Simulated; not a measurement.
**GaGeTe: the effect of target pressure**

Crystal: GaGeTe.

```
Te Ge Ga
1.0
     2.03608    1.17553   12.00491
    -2.03608    1.17553   12.00491
     0.00000   -2.35107   12.00491
Te Ge Ga
2 2 2
Direct
  0.88637 0.88637 0.88637
  0.11363 0.11363 0.11363
  0.67776 0.67776 0.67776
  0.32224 0.32224 0.32224
  0.74541 0.74541 0.74541
  0.25459 0.25459 0.25459
```

The cell is a database's computed one.

Alike in all runs:

| Quantity | Value |
| --- | --- |
| Program | unnamed code |
| Task | relaxation of cell and atoms |
| Functional | PBEsol |
| Potentials or basis | built-in PAW |
| Cutoff | 420 eV (not typed: the program's choice for these potentials) |
| k mesh | 8 × 8 × 8 |
| Occupations | fermi-dirac, width 0.05 eV |
| Spin | no spin polarisation |

Each run relaxes the cell or the atoms first.

```csv
target pressure,relaxed volume (Å³/atom)
0 GPa,27.55
2 GPa,26.02
5 GPa,24.64
10 GPa,23.08
20 GPa,21.02
30 GPa,?
```

**Question.** What does the run with target pressure 30 GPa give?

**Answer.** Relaxed volume 19.59 Å³/atom.

Worked out: In Murnaghan's law V^(-B') rises as a straight line in P. The other rows fit best with B' = 5.2, V0 = 27.48 Å³/atom and B0 = 34 GPa, which gives 19.78 Å³/atom at 30 GPa, against the run's 19.59.

Caveats: the plane-wave basis is chosen anew once the cell has moved, so the energies of steps on either side of that aren't comparable; the PAW data sets come from PBE, with cores solved anew for the run's functional, which leaves a small shift of forces and pressure; the volume moved by over 15 % (some runs).

Cost: 6 timed runs behind this (PBEsol cell relaxation; inputs of 6 atoms) took 2.5 to 4.4 min of wall time each (median 3.4 min), on 2 threads of AMD EPYC (Zen 3). Launch command: `dft run input.yaml --threads 2 --pin off --max-ram 5632MiB --backend cpu --events-out ev --progress --plain --runs-dir out`. The hosts were shared, so the times are rough. The program was a development build.
